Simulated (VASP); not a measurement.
# Bi2Te3 in VASP: settings compared

The runs below take Bi2Te3 through band structure, phonons, with r2SCAN, LDA.

Everything below comes from runs of VASP 6.6.1. Logs are shortened: lines on timing, memory, paths and dates and some standing lists are left out, and cuts for length are marked.

### Step 1. Starting point

The cell holds a slab with vacuum, 5 atoms: a = 4.353 Å, b = 4.353 Å, c = 25.553 Å, α = 90.00°, β = 90.00°, γ = 120.00°.

### Step 2. Band structure, r2SCAN

Contents of INCAR:

```
SYSTEM = Bi2Te3
  PREC = Accurate
  ENCUT = 520
  EDIFF = 1E-6
  ISMEAR = 0
  SIGMA = 0.03
  LREAL = .False.
  LASPH = .True.
  NELM = 120
  ALGO = All
  ISIF = 2
  LWAVE = .False.
  LCHARG = .False.
  LDIPOL = .True.
  IDIPOL = 3
  DIPOL = 0.5 0.5 0.500
  METAGGA = R2SCAN
  LMIXTAU = .True.
  NBANDS = 32
  LVHAR = .True.
  LVACPOTAV = .True.
  AMIN = 0.01
  KPAR = 2
```

Contents of KPOINTS:

```
Automatic mesh
0
Gamma
  9 9 1
  0 0 0
```

Contents of POSCAR:

```
Bi2Te3                                  
1.0
    4.3525385177     -0.0000000000      0.0000000000
   -2.1762692589      3.7694089264      0.0000000000
    0.0000000000      0.0000000000     25.5530903300
  Te              Bi            
     3     2
Direct
     1.0000000000000000    0.0000000000000000    0.3517519747849934
     0.6666666699999979    0.3333333300000021    0.5000000000000000
     0.3333333300000021    0.6666666699999979    0.6482480252150066
     0.3333333300000021    0.6666666699999979    0.4198727692888578
     0.0000000000000000    0.0000000000000000    0.5801272307111421
```

Contents of KPOINTS_OPT:

```
explicit points
67
Reciprocal
 0.0000000000  0.0000000000  0.0000000000 1
 0.0357142900  0.0000000000  0.0000000000 1
 0.0714285700  0.0000000000  0.0000000000 1
 0.1071428600  0.0000000000  0.0000000000 1
 0.1428571400  0.0000000000  0.0000000000 1
 0.1785714300  0.0000000000  0.0000000000 1
 0.2142857100  0.0000000000  0.0000000000 1
 0.2500000000  0.0000000000  0.0000000000 1
 0.2857142900  0.0000000000  0.0000000000 1
 0.3214285700  0.0000000000  0.0000000000 1
 0.3571428600  0.0000000000  0.0000000000 1
 0.3928571400  0.0000000000  0.0000000000 1
 0.4285714300  0.0000000000  0.0000000000 1
 0.4642857100  0.0000000000  0.0000000000 1
 0.5000000000  0.0000000000  0.0000000000 1
 0.4791666700  0.0416666700  0.0000000000 1
 0.4583333300  0.0833333300  0.0000000000 1
 0.4375000000  0.1250000000  0.0000000000 1
 0.4166666700  0.1666666700  0.0000000000 1
 0.3958333300  0.2083333300  0.0000000000 1
 0.3750000000  0.2500000000  0.0000000000 1
 0.3541666700  0.2916666700  0.0000000000 1
 0.3333333300  0.3333333300  0.0000000000 1
 0.3137254900  0.3137254900  0.0000000000 1
 0.2941176500  0.2941176500  0.0000000000 1
 0.2745098000  0.2745098000  0.0000000000 1
 0.2549019600  0.2549019600  0.0000000000 1
 0.2352941200  0.2352941200  0.0000000000 1
 0.2156862700  0.2156862700  0.0000000000 1
 0.1960784300  0.1960784300  0.0000000000 1
 0.1764705900  0.1764705900  0.0000000000 1
 0.1568627500  0.1568627500  0.0000000000 1
 0.1372549000  0.1372549000  0.0000000000 1
 0.1176470600  0.1176470600  0.0000000000 1
 0.0980392200  0.0980392200  0.0000000000 1
 0.0784313700  0.0784313700  0.0000000000 1
 0.0588235300  0.0588235300  0.0000000000 1
 0.0392156900  0.0392156900  0.0000000000 1
 0.0196078400  0.0196078400  0.0000000000 1
 0.0000000000  0.0000000000  0.0000000000 1
 0.0000000000  0.0000000000  0.0000000000 1
 0.0083766400 -0.0041883200  0.0000000000 1
-0.0083766400  0.0041883200  0.0000000000 1
 0.0244318800 -0.0122159400  0.0000000000 1
-0.0244318800  0.0122159400  0.0000000000 1
-0.0000000000  0.0072543900  0.0000000000 1
 0.0000000000 -0.0072543900  0.0000000000 1
-0.0000000000  0.0211586200  0.0000000000 1
 0.0000000000 -0.0211586200  0.0000000000 1
 0.5000000000  0.0000000000  0.0000000000 1
 0.5083766400 -0.0041883200  0.0000000000 1
 0.4916233600  0.0041883200  0.0000000000 1
 0.5244318800 -0.0122159400  0.0000000000 1
 0.4755681200  0.0122159400  0.0000000000 1
 0.5000000000  0.0072543900  0.0000000000 1
 0.5000000000 -0.0072543900  0.0000000000 1
 0.5000000000  0.0211586200  0.0000000000 1
 0.5000000000 -0.0211586200  0.0000000000 1
 0.3333333300  0.3333333300  0.0000000000 1
 0.3417099700  0.3291450100  0.0000000000 1
 0.3249566900  0.3375216500  0.0000000000 1
 0.3577652100  0.3211173900  0.0000000000 1
 0.3089014500  0.3455492700  0.0000000000 1
 0.3333333300  0.3405877200  0.0000000000 1
 0.3333333300  0.3260789400  0.0000000000 1
 0.3333333300  0.3544919500  0.0000000000 1
 0.3333333300  0.3121747100  0.0000000000 1
```

Potentials or basis: VASP PAW PBE potentials, release 64 (Te, Bi_d).

Command:

```sh
$ cat potpaw_PBE.64/Te/POTCAR potpaw_PBE.64/Bi_d/POTCAR > POTCAR
$ mpirun -np 2 vasp_std > vasp.out
```

OUTCAR:

```text
SYSTEM = Bi2Te3
   PREC = Accurate
   ENCUT = 520
   EDIFF = 1E-6
   ISMEAR = 0
   LREAL = .False.
   LASPH = .True.
   NELM = 120
   ISIF = 2
   METAGGA = R2SCAN

 ion  position               nearest neighbor table
   1  0.000  0.000  0.352-   4 3.06   4 3.06   4 3.06
   2  0.667  0.333  0.500-   4 3.24   4 3.24   5 3.24   5 3.24   5 3.24   4 3.24
   3  0.333  0.667  0.648-   5 3.06   5 3.06   5 3.06
   4  0.333  0.667  0.420-   1 3.06   1 3.06   1 3.06   2 3.24   2 3.24   2 3.24
   5  0.000  0.000  0.580-   3 3.06   3 3.06   3 3.06   2 3.24   2 3.24   2 3.24

  LATTYP: Found a hexagonal cell.
 ALAT       =     4.3525385177
 C/A-ratio  =     5.8708476045

  Lattice vectors:

 A1 = (   4.3525385177,   0.0000000000,   0.0000000000)
 A2 = (  -2.1762692589,   3.7694089264,   0.0000000000)
 A3 = (   0.0000000000,   0.0000000000,  25.5530903300)

Analysis of symmetry for initial positions (statically):
=====================================================================
 Subroutine PRICEL returns:
 Original cell was already a primitive cell.

 Routine SETGRP: Setting up the symmetry group for a
 hexagonal supercell.

 Subroutine GETGRP returns: Found 12 space group operations
 (whereof  6 operations were pure point group operations)
 out of a pool of 24 trial point group operations.

The static configuration has the point symmetry C_3v.
 The point group associated with its full space group is D_3d.

Analysis of symmetry for dynamics (positions and initial velocities):
=====================================================================
 Subroutine PRICEL returns:
 Original cell was already a primitive cell.

 Routine SETGRP: Setting up the symmetry group for a
 hexagonal supercell.

 Subroutine GETGRP returns: Found 12 space group operations
 (whereof  6 operations were pure point group operations)
 out of a pool of 24 trial point group operations.

The dynamic configuration has the point symmetry C_3v.
 The point group associated with its full space group is D_3d.

 Subroutine INISYM returns: Found 12 space group operations
 (whereof  6 operations are pure point group operations),
 and found     1 'primitive' translations

----------------------------------------------------------------------------------------

                                     Primitive cell

  volume of cell :     419.2367

  direct lattice vectors                    reciprocal lattice vectors
     4.352538518  0.000000000  0.000000000     0.229750982  0.132646792  0.000000000
    -2.176269259  3.769408926  0.000000000     0.000000000  0.265293583  0.000000000
     0.000000000  0.000000000 25.553090330     0.000000000  0.000000000  0.039134210

  length of vectors
     4.352538518  4.352538517 25.553090330     0.265293583  0.265293583  0.039134210

  position of ions in fractional coordinates (direct lattice)
     0.000000000  0.000000000  0.351751975
     0.666666670  0.333333330  0.500000000
     0.333333330  0.666666670  0.648248025
     0.333333330  0.666666670  0.419872769
     0.000000000  0.000000000  0.580127231

  ion indices of the primitive-cell ions
   primitive index   ion index
                 1           1
                 2           2
                 3           3
                 4           4
                 5           5

----------------------------------------------------------------------------------------

 KPOINTS: Automatic mesh

Automatic generation of k-mesh.
 Grid dimensions read from file:
 generate k-points for:    9    9    1

 Generating k-lattice:

  Cartesian coordinates                     Fractional coordinates (reciprocal lattice)
     0.025527887  0.014738532  0.000000000     0.111111111 -0.000000000  0.000000000
     0.000000000  0.029477065  0.000000000     0.000000000  0.111111111  0.000000000
     0.000000000  0.000000000  0.039134210     0.000000000  0.000000000  1.000000000

  Length of vectors
     0.029477065  0.029477065  0.039134210

  Shift w.r.t. Gamma in fractional coordinates (k-lattice)
     0.000000000  0.000000000  0.000000000

 Subroutine IBZKPT returns following result:
 ===========================================

 Found     12 irreducible k-points:

 Following reciprocal coordinates:
            Coordinates               Weight
  0.000000  0.000000  0.000000      1.000000
  0.111111 -0.000000  0.000000      6.000000
  0.222222 -0.000000  0.000000      6.000000
  0.333333 -0.000000  0.000000      6.000000
  0.444444 -0.000000  0.000000      6.000000
  0.111111  0.111111  0.000000      6.000000
  0.222222  0.111111  0.000000     12.000000
  0.333333  0.111111  0.000000     12.000000
  0.444444  0.111111  0.000000      6.000000
  0.222222  0.222222  0.000000      6.000000
  0.333333  0.222222  0.000000     12.000000
  0.333333  0.333333  0.000000      2.000000
   k-points           NKPTS =     12   k-points in BZ     NKDIM =     12   number of bands    NBANDS=     32
   number of dos      NEDOS =    301   number of ions     NIONS =      5
   total plane-waves  NPLWV = 196608
   dimension x,y,z NGX =    32 NGY =   32 NGZ =  192
   dimension x,y,z NGXF=    64 NGYF=   64 NGZF=  384
   ions per type =               3   2
   NGX,Y,Z   is equivalent  to a cutoff of  12.22, 12.22, 12.49 a.u.
   NGXF,Y,Z  is equivalent  to a cutoff of  24.44, 24.44, 24.98 a.u.
 SYSTEM =  Bi2Te3
   PREC   = accura    normal or accurate (medium, high low for compatibility)
   ISTART =      0    job   : 0-new  1-cont  2-samecut
   ICHARG =      2    charge: 1-file 2-atom 10-const
   ISPIN  =      1    spin polarized calculation?
   LNONCOLLINEAR =      F non collinear calculations
   LSORBIT =      F    spin-orbit coupling
   LASPH  =      T    aspherical Exc in radial PAW
   ENCUT  =  520.0 eV  38.22 Ry    6.18 a.u.   8.09  8.09 47.51*2*pi/ulx,y,z
   NELM   =    120;   NELMIN=  2; NELMDL= -5     # of ELM steps
   EDIFF  = 0.1E-05   stopping-criterion for ELM
   LREAL  =      F    real-space projection
   EDIFFG = 0.1E-04   stopping-criterion for IOM
   NSW    =      0    number of steps for IOM
   IBRION =     -1    ionic relax: 0-MD 1-quasi-New 2-CG
   NFREE  =      0    steps in history (QN), initial steepest desc. (CG)
   ISIF   =      2    stress and relaxation
   ISYM   =      2    0-nonsym 1-usesym 2-fastsym
   POTIM  = 0.5000    time-step for ionic-motion
   TEBEG  =    0.0;   TEEND  =   0.0 temperature during run
   PSTRESS=    0.0 pullay stress
   NELECT =      48.0000    total number of electrons
   NUPDOWN=      -1.0000    fix difference up-down
   EMIN   =  10.00;   EMAX   =-10.00  energy-range for DOS
   EFERMI =   0.00;   METHOD = LEGACY
   ISMEAR =     0;   SIGMA  =   0.03  broadening in eV -4-tet -1-fermi 0-gaus
   EFERMI_NEDOS =   21; number of points for ismear=-14 and -15
   IALGO  =     58    algorithm
   IMIX   =      4    mixing-type and parameters
     AMIX     =   0.40;   BMIX     =  1.00
     AMIX_MAG =   1.60;   BMIX_MAG =  1.00
  volume/ion in A,a.u.               =      83.85       565.83
  Fermi-wavevector in a.u.,A,eV,Ry     =   0.794942  1.502223  8.597969  0.631933
  Thomas-Fermi vector in A             =   1.901173
   LORBIT       =      0    0 simple, 1 ext, 2 COOP (PROOUT), +10 PAW based schemes
   METAGGA = R2SCAN    functional components
   LHFCALC =     F    Hartree Fock is set to
   AEXX    =    0.0000 exact exchange contribution
   IVDW    =     0    specifies the selected vdW correction
   LEPSILON=     F    determine dielectric tensor
   LRPA    =     F    only Hartree local field effects (RPA)
 non-spin polarized calculation
 Gauss-broadening in eV      SIGMA  =   0.03
  energy-cutoff  :      520.00
  volume of cell :      419.24
 maximum number of plane-waves:     11314
   NGX = 17   NGY = 17   NGZ = 95

 number of electron      48.0000003 magnetization

 dipolmoment           0.000000      0.000000      0.000001 electrons x Angstroem

 Free energy of the ion-electron system (eV)
  ---------------------------------------------------
  ext. energy  EPLUGINS =         0.00000000
  ---------------------------------------------------
  free energy    TOTEN  =      -194.49253417 eV

  energy without entropy =     -194.49253417  energy(sigma->0) =     -194.49253417

 E-fermi :  -0.9892     XC(G=0):  -4.3127

 val. band max:       -1.1591505174   @ k =   0.1111   0.1111   0.0000
 cond. band min:       0.2142876286   @ k =   0.0000   0.0000   0.0000
 fundamental gap:      1.3734381460
 Fermi energy:        -0.9891749496

 k-point     1 :       0.0000    0.0000    0.0000
  band No.  band energies     occupation
      1     -24.5295      2.00000
      2     -24.5295      2.00000
      3     -24.5278      2.00000
      4     -24.5278      2.00000
      5     -24.5140      2.00000
      6     -24.5126      2.00000
[... 24 lines left out ...]
     31       4.2451      0.00000
     32       4.4092      0.00000

 k-point     2 :       0.1111   -0.0000    0.0000
  band No.  band energies     occupation
      1     -24.5307      2.00000
      2     -24.5289      2.00000
      3     -24.5281      2.00000
      4     -24.5264      2.00000
      5     -24.5132      2.00000
      6     -24.5122      2.00000
[... 342 lines left out ...]
 k-point    12 :       0.3333    0.3333    0.0000
  band No.  band energies     occupation
      1     -24.5333      2.00000
      2     -24.5333      2.00000
      3     -24.5309      2.00000
      4     -24.5255      2.00000
      5     -24.5101      2.00000
      6     -24.5099      2.00000
[... 24 lines left out ...]
     31       5.8072      0.00000
     32       5.8109      0.00000

------------------------ aborting loop because EDIFF is reached ----------------------------------------

 vacuum level on the upper side and lower side of the slab       (xc-potential included)        -0.012        -0.011

  FORCE on cell =-STRESS in cart. coord.  units (eV):
  Direction    XX          YY          ZZ          XY          YZ          ZX
  --------------------------------------------------------------------------------------
  -------------------------------------------------------------------------------------
  Total        1.1474738      1.1474738      0.4236289     -0.0000000      0.0000000      0.0000000
  in kB        4.3852471      4.3852471      1.6189629     -0.0000000      0.0000000      0.0000000
  external PRESSURE =       3.4631524 kB  Pullay stress =       0.0000000 kB

 VOLUME and BASIS-vectors are now :
 -----------------------------------------------------------------------------
  energy-cutoff  :      520.00
  volume of cell :      419.24
      direct lattice vectors                 reciprocal lattice vectors
     4.352538518  0.000000000  0.000000000     0.229750982  0.132646792  0.000000000
    -2.176269259  3.769408926  0.000000000     0.000000000  0.265293583  0.000000000
     0.000000000  0.000000000 25.553090330     0.000000000  0.000000000  0.039134210

 POSITION                                       TOTAL-FORCE (eV/Angst)
 -----------------------------------------------------------------------------------
      0.00000      0.00000      8.98835        -0.000000      0.000000      0.032558
      2.17627      1.25647     12.77655         0.000000      0.000000     -0.000000
     -0.00000      2.51294     16.56474         0.000000     -0.000000     -0.032558
     -0.00000      2.51294     10.72905         0.000000     -0.000000     -0.173735
      0.00000      0.00000     14.82404        -0.000000      0.000000      0.173735
 -----------------------------------------------------------------------------------
    total drift:                                0.000024     -0.000014      0.000144

  FREE ENERGIE OF THE ION-ELECTRON SYSTEM (eV)
  ---------------------------------------------------
  free  energy   TOTEN  =      -194.4925341670 eV

  energy  without entropy=     -194.4925341670  energy(sigma->0) =     -194.49253417

 vacuum level on the upper side and lower side of the slab         4.457         4.457
```

Wall time 15 min (2 MPI ranks of AMD EPYC 9R14 (Zen 4), shared host); peak memory 0.79 GiB.

What came out:

```yaml
Free_energy: -194.4925 eV
Largest_force: 0.174 eV/Å
Band_gap_on_the_k_mesh: 1.37 eV, indirect (least direct gap 1.57 eV)
Band_gap_along_the_path: 1.36 eV, indirect (least direct gap 1.53 eV)
Ionisation_potential_of_the_upper_face: 5.62 eV
```

Forces on the atoms (eV/Å):
```
Te   0.000  0.000  0.033
Te   0.000  0.000  0.000
Te   0.000  0.000 -0.033
Bi   0.000  0.000 -0.174
Bi   0.000  0.000  0.174
```

Caveat: the PAW data sets were made with another functional, which shifts forces and pressure a little; spin-orbit coupling is left out, which as a rule narrows the gap of such compounds by several tenths of an eV. r2SCAN opens gaps a little over a GGA but as a rule still falls short of measured ones.

(Part 1 of 2 ends here.)
